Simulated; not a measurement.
Crystal: TlCl.

```
Tl Cl
1.0
     3.83400    0.00000    0.00000
     0.00000    3.83400    0.00000
     0.00000    0.00000    3.83400
Tl Cl
1 1
Direct
  0.00000 0.00000 0.00000
  0.50000 0.50000 0.50000
```

```yaml
Program: an electronic-structure code
Task: relaxation of cell and atoms
Functional: HSE06
Potentials_or_basis: built-in PAW
Cutoff: "420 eV (not typed: the program's choice for these potentials)"
k_mesh: 4 × 4 × 4
Occupations: fermi-dirac, width 0.05 eV
Spin: no spin polarisation
```

At the start: volume 28.18 Å³/atom.

Q: How do energy, volume and symmetry change on relaxing?

A: It ends after 4 steps and the volume is 29.32 Å³/atom (+4.0 %); space group Pm-3m (No. 221, to 0.05 Å).

The path:
| step | energy change (eV) | largest force (eV/Å) | volume (Å³) |
| --- | --- | --- | --- |
| 1 | 0.0000 | 0.0000 | 56.36 |
| 2 | -0.0060 | 0.0000 | 57.76 |
| 3 | -0.0071 | 0.0000 | 58.64 |
| 4 | -0.0073 | 0.0000 | 58.64 |

Final structure:
```cif
data_structure
_symmetry_space_group_name_H-M 'P 1'
_symmetry_Int_Tables_number 1
_cell_length_a 3.8851
_cell_length_b 3.8851
_cell_length_c 3.8851
_cell_angle_alpha 90.000
_cell_angle_beta 90.000
_cell_angle_gamma 90.000
_cell_volume 58.64
loop_
_atom_site_label
_atom_site_type_symbol
_atom_site_fract_x
_atom_site_fract_y
_atom_site_fract_z
_atom_site_occupancy
Tl1 Tl 0.00000 0.00000 0.00000 1
Cl1 Cl 0.50000 0.50000 0.50000 1
```

Caveat: the plane-wave basis is chosen anew once the cell has moved, so the energies of steps on either side of that aren't comparable; the PAW data sets come from PBE, with cores solved anew for the run's functional, which leaves a small shift of forces and pressure.

Run time: the HSE06 cell relaxation behind this (2 atoms in its input) took 69 s of wall time on 2 threads of Intel Xeon at 2.5 GHz (Skylake/Cascade Lake), with a peak memory of 0.81 GiB. Launch command: `dft run input.yaml --threads 2 --pin off --max-ram 5632MiB --backend cpu --events-out ev --progress --plain --runs-dir out`. The host was shared with other jobs. The program was a development build.
